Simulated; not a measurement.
# Ni (P6_3/mmc): notebook, part 2 of 2

## (3) Single point, HSE06, collinear spin, ferromagnetic start, 10.15 Å³/atom (volume scaled by 0.96)

input

```
crystal:
  lattice:
    - [2.4149374515, 0.0, 0.0]
    - [-1.2074687258, 2.0913971816, 0.0]
    - [0.0, 0.0, 4.0177628822]
  atoms:
    - { symbol: Ni, position: [0.6666666667, 0.3333333333, 0.75], spin: 1.0 }
    - { symbol: Ni, position: [0.3333333333, 0.6666666667, 0.25], spin: 1.0 }
hamiltonian:
  xc: hse06
  pseudopotentials: { kind: paw }
magnetization:
  spin_polarized: true
kpoints:
  mp_grid: { grid: [8, 8, 4] }
scf:
  occupations: { method: fermi_dirac, width: 0.05 }
output:
  forces: true
  stress: true
  eigenvalues: true
  write_density: true
  write_potential: true
  elf: true
  volumetric_format: npy
```

Potentials or basis: built-in PAW.

It took 36 s on 1 × NVIDIA H100 80GB HBM3 with 2 threads of AMD EPYC 7R13 (Zen 3), shared host; peak memory 1.8 GiB.

Results (log left out):

- Free energy: -11675.2131 eV
- Pressure: 21.0 GPa
- Band gap on the k mesh: none (metal or under the smearing width)
- Net moment: 1.56 μB per cell
- Absolute moment: 2.04 μB per cell
- Site moments: Ni +0.87 μB

Caveat: the k mesh is coarse (spacing up to 0.39 Å⁻¹), so the values aren't converged, least of all with exact exchange; the magnetic or orbital state may not be the lowest; the pressure holds a Pulay correction of +0.5 GPa for the finite cutoff; the PAW data sets come from PBE, with cores solved anew for the run's functional, which leaves a small shift of forces and pressure; the thresholds are loose for stress.

## (4) Single point, HSE06, collinear spin, ferromagnetic start, 10.36 Å³/atom (volume scaled by 0.98)

Changes to input since step 3:

```diff
@@ -2,5 +2,5 @@
   lattice:
-    - [2.4149374515, 0.0, 0.0]
-    - [-1.2074687258, 2.0913971816, 0.0]
-    - [0.0, 0.0, 4.0177628822]
+    - [2.4315927189, 0.0, 0.0]
+    - [-1.2157963594, 2.1058210663, 0.0]
+    - [0.0, 0.0, 4.0454724674]
   atoms:
@@ -21,5 +21 @@
   eigenvalues: true
-  write_density: true
-  write_potential: true
-  elf: true
-  volumetric_format: npy
```

It took 36 s on 1 × NVIDIA H100 80GB HBM3 with 2 threads of AMD EPYC 7R13 (Zen 3), shared host; peak memory 1.8 GiB.

It converged, with:

| Item | Value |
| --- | --- |
| Free energy | -11675.2622 eV |
| Pressure | 16.2 GPa |
| Band gap on the k mesh | none (metal or under the smearing width) |
| Net moment | 1.56 μB per cell |
| Absolute moment | 2.04 μB per cell |
| Site moments | Ni +0.87 μB |

Caveat: the k mesh is coarse (spacing up to 0.39 Å⁻¹), so the values aren't converged, least of all with exact exchange; the magnetic or orbital state may not be the lowest; the pressure holds a Pulay correction of +0.5 GPa for the finite cutoff; the PAW data sets come from PBE, with cores solved anew for the run's functional, which leaves a small shift of forces and pressure; the thresholds are loose for stress.

## (5) Single point, HSE06, collinear spin, ferromagnetic start, 10.57 Å³/atom

Changes to input since step 4:

```diff
@@ -2,5 +2,5 @@
   lattice:
-    - [2.4315927189, 0.0, 0.0]
-    - [-1.2157963594, 2.1058210663, 0.0]
-    - [0.0, 0.0, 4.0454724674]
+    - [2.4480228978, 0.0, 0.0]
+    - [-1.2240114489, 2.1200500186, 0.0]
+    - [0.0, 0.0, 4.07280757]
   atoms:
```

Wall time 45 s (1 × NVIDIA H100 80GB HBM3 with 2 threads of AMD EPYC 7R13 (Zen 3), shared host); peak memory 1.8 GiB.

Results (log left out):

* Free energy: -11675.3067 eV
* Pressure: 15.4 GPa
* Band gap on the k mesh: none (metal or under the smearing width)
* Net moment: 1.56 μB per cell
* Absolute moment: 2.04 μB per cell
* Site moments: Ni +0.86 μB

Caveat: the k mesh is coarse (spacing up to 0.39 Å⁻¹), so the values aren't converged, least of all with exact exchange; the magnetic or orbital state may not be the lowest; the pressure holds a Pulay correction of +0.5 GPa for the finite cutoff; the PAW data sets come from PBE, with cores solved anew for the run's functional, which leaves a small shift of forces and pressure; the thresholds are loose for stress.

## (6) Single point, HSE06, collinear spin, ferromagnetic start, 10.78 Å³/atom (volume scaled by 1.02)

Changes to input since step 5:

```diff
@@ -2,5 +2,5 @@
   lattice:
-    - [2.4480228978, 0.0, 0.0]
-    - [-1.2240114489, 2.1200500186, 0.0]
-    - [0.0, 0.0, 4.07280757]
+    - [2.4642354424, 0.0, 0.0]
+    - [-1.2321177212, 2.1340904941, 0.0]
+    - [0.0, 0.0, 4.0997805916]
   atoms:
```

Potentials or basis: built-in PAW.

Wall time 45 s (1 × NVIDIA H100 80GB HBM3 with 2 threads of AMD EPYC 7R13 (Zen 3), shared host); peak memory 1.9 GiB.

It converged, with:

```
Free energy            : -11675.3430 eV
Pressure               : 11.9 GPa
Band gap on the k mesh : none (metal or under the smearing width)
Net moment             : 1.57 μB per cell
Absolute moment        : 2.05 μB per cell
Site moments           : Ni +0.87 μB
```

Caveat: the k mesh is coarse (spacing up to 0.38 Å⁻¹), so the values aren't converged, least of all with exact exchange; the magnetic or orbital state may not be the lowest; the pressure holds a Pulay correction of +0.5 GPa for the finite cutoff; the PAW data sets come from PBE, with cores solved anew for the run's functional, which leaves a small shift of forces and pressure; the thresholds are loose for stress.

## (7) Single point, HSE06, collinear spin, ferromagnetic start, 10.99 Å³/atom (volume scaled by 1.04)

Changes to input since step 6:

```diff
@@ -2,5 +2,5 @@
   lattice:
-    - [2.4642354424, 0.0, 0.0]
-    - [-1.2321177212, 2.1340904941, 0.0]
-    - [0.0, 0.0, 4.0997805916]
+    - [2.4802374197, 0.0, 0.0]
+    - [-1.2401187098, 2.1479486129, 0.0]
+    - [0.0, 0.0, 4.1264032895]
   atoms:
```

Run time: 49 s. Hardware: 1 × NVIDIA H100 80GB HBM3 with 2 threads of AMD EPYC 7R13 (Zen 3), shared host; peak memory 1.9 GiB.

The run converged. Its results:

| Item | Value |
| --- | --- |
| Free energy | -11675.3699 eV |
| Pressure | 8.4 GPa |
| Band gap on the k mesh | none (metal or under the smearing width) |
| Net moment | 1.58 μB per cell |
| Absolute moment | 2.07 μB per cell |
| Site moments | Ni +0.87 μB |

Caveat: the k mesh is coarse (spacing up to 0.38 Å⁻¹), so the values aren't converged, least of all with exact exchange; the magnetic or orbital state may not be the lowest; the pressure holds a Pulay correction of +0.5 GPa for the finite cutoff; the PAW data sets come from PBE, with cores solved anew for the run's functional, which leaves a small shift of forces and pressure; the thresholds are loose for stress.

## (8) Single point, HSE06, collinear spin, ferromagnetic start, 11.20 Å³/atom (volume scaled by 1.06)

Changes to input since step 7:

```diff
@@ -2,5 +2,5 @@
   lattice:
-    - [2.4802374197, 0.0, 0.0]
-    - [-1.2401187098, 2.1479486129, 0.0]
-    - [0.0, 0.0, 4.1264032895]
+    - [2.4960355362, 0.0, 0.0]
+    - [-1.2480177681, 2.1616301831, 0.0]
+    - [0.0, 0.0, 4.1526868216]
   atoms:
@@ -21 +21,5 @@
   eigenvalues: true
+  write_density: true
+  write_potential: true
+  elf: true
+  volumetric_format: npy
```

It took 50 s on 1 × NVIDIA H100 80GB HBM3 with 2 threads of AMD EPYC 7R13 (Zen 3), shared host; peak memory 1.9 GiB.

Results (log left out):

```yaml
Free_energy: -11675.3883 eV
Pressure: 5.6 GPa
Band_gap_on_the_k_mesh: none (metal or under the smearing width)
Net_moment: 1.63 μB per cell
Absolute_moment: 2.10 μB per cell
Site_moments: Ni +0.89 μB
```

Caveat: the k mesh is coarse (spacing up to 0.38 Å⁻¹), so the values aren't converged, least of all with exact exchange; the magnetic or orbital state may not be the lowest; the pressure holds a Pulay correction of +0.5 GPa for the finite cutoff; the PAW data sets come from PBE, with cores solved anew for the run's functional, which leaves a small shift of forces and pressure; the thresholds are loose for stress.

## (9) Equation of state, HSE06, collinear spin, ferromagnetic start

Potentials or basis: built-in PAW.

No new run: the results of the series are fitted here.

What came out:

```yaml
Equilibrium_volume: "11.62 Å³/atom (rough: see the caveat)"
Bulk_modulus_at_fixed_shape_and_positions: 154 GPa (rough)
```

Energy against volume, from the lowest point:
```tsv
volume (Å³/atom)	energy (meV/atom)
9.935	118.88
10.146	87.59
10.357	63.05
10.569	40.77
10.780	22.66
10.992	9.21
11.203	0.00
```

Caveat: the k mesh is coarse (spacing up to 0.39 Å⁻¹), so the values aren't converged, least of all with exact exchange; the magnetic or orbital state may not be the lowest; the fit is doubtful: noisy points or a state that changes with volume; the minimum lies near or beyond the end of the volumes run; the cell was scaled at fixed shape and fractional positions, which overstates the stiffness of a crystal with free parameters, most of all of layers and chains; the PAW data sets were made with another functional, which shifts forces and pressure a little.
